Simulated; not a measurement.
Input and command of a calculation (plane waves; scalar-relativistic PAW potentials unless the input names others):

```yaml
crystal:
  lattice:
    - [4.1191189612, 0.0, 0.0]
    - [-2.0595594806, 3.5672616616, 0.0]
    - [0.0, 0.0, 6.9086311969]
  atoms:
    - { symbol: Ca, position: [0.0, 0.0, 0.0] }
    - { symbol: Zn, position: [0.3333333333, 0.6666666667, 0.630862432] }
    - { symbol: Zn, position: [0.6666666667, 0.3333333333, 0.369137568] }
    - { symbol: As, position: [0.3333333333, 0.6666666667, 0.2574011643] }
    - { symbol: As, position: [0.6666666667, 0.3333333333, 0.7425988357] }
basis:
  ecutwfc: 420
kpoints:
  mp_grid: { grid: [9, 9, 4] }
hamiltonian:
  xc: pbesol
scf:
  occupations: { method: fermi_dirac, width: 0.3 }
  n_extra_bands: 0
  max_iter: 75
output:
  forces: true
  eigenvalues: true
  stress: true
```

```bash
dft run input.yaml --threads 4 --pin off --max-ram 5120MiB --backend cpu --events-out ev --progress --plain --runs-dir out
```

Q: Will this input run?

A: The program refuses it, because of too few bands (scf.n_extra_bands: not typed → 0). Also changed, but not at fault: scf.occupations: {"method": "gaussian", "width": 0.05} → {"method": "fermi_dirac", "width": 0.3}. With the sound run's settings it is accepted.

Abridged log:
```
Error: inconsistent input (scf.n_extra_bands, scf.occupations.method): n_bands = 32 leaves no empty band above the 32 bands per channel that the deck's 64 electrons occupy, and the occupations search for the Fermi level (a smearing at a finite width, or tetrahedra): a level found among occupied bands alone can fill a metal as an insulator; raise scf.n_extra_bands until at least 33 bands are solved (omitted, it auto-derives to 42) (see scf.n_extra_bands in the input reference)
```

Cost: 1 run of about 0.0053 core-minutes, on Arm Neoverse N1 (shared hosts).